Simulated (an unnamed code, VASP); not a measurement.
Two plane-wave programs on BaS

```xyz
4
Lattice="5.3064 0.0000 0.0000 -2.6532 4.5955 0.0000 0.0000 0.0000 6.2928" Properties=species:S:1:pos:R:3 pbc="T T T"
Ba    2.6532    1.5318    2.7531
Ba    0.0000    3.0637   -0.3933
S     2.6532    1.5318    5.8995
S     0.0000    3.0637    2.7531
```

Alike in both runs: functional PBEsol; k mesh 6 × 6 × 4; occupations gaussian, width 0.02 eV; no spin polarisation.

The unnamed code relaxed the structure, and its values are those at the end. VASP's run is a single point on that final structure, the one shown.

```csv
,VASP,unnamed code
version,VASP 6.6.1,unnamed code
potentials or method,"VASP PAW PBE potentials, release 64 (Ba_sv, S)","scalar-relativistic, plane waves, PAW"
plane-wave cutoff (eV),520,420
valence electrons in the cell,32,32
```

VASP gave:

```
gap on the k mesh at the Fermi level (eV) : 2.30
least direct gap on the mesh (eV)         : 2.44
pressure (GPa)                            : 0.6
```

Problem. Estimate the unnamed code's values.

Solution. gap on the k mesh at the Fermi level (eV): 2.40; least direct gap on the mesh (eV): 2.50; pressure (GPa): 0.0.

With one functional, cell and mesh, what is left measures potentials, basis and numerics. The unnamed code warned: «structure_snapped_to_symmetry».

Caveats: the PAW data sets were made with another functional, which shifts forces and pressure a little (VASP); spin-orbit coupling is left out, which moves the levels of the heavy elements. A k mesh can miss the band edges.

Cost of the runs:

|  | unnamed code | VASP |
| --- | --- | --- |
| wall time | 9.6 s | not given |
| run on | 1 thread | 1 core |
| processor | Arm Neoverse V2 | Intel Xeon 6975P-C (Granite Rapids) |
| launch command | `dft run input.yaml --threads 1 --pin off --max-ram 2560MiB --backend cpu --events-out ev --progress --plain --runs-dir out` | `mpirun -np 1 vasp_std > vasp.out` |

Each run was timed once on a host shared with other jobs, which can slow it. The unnamed code's time covers its whole relaxation, of 2 steps. The unnamed code was a development build.
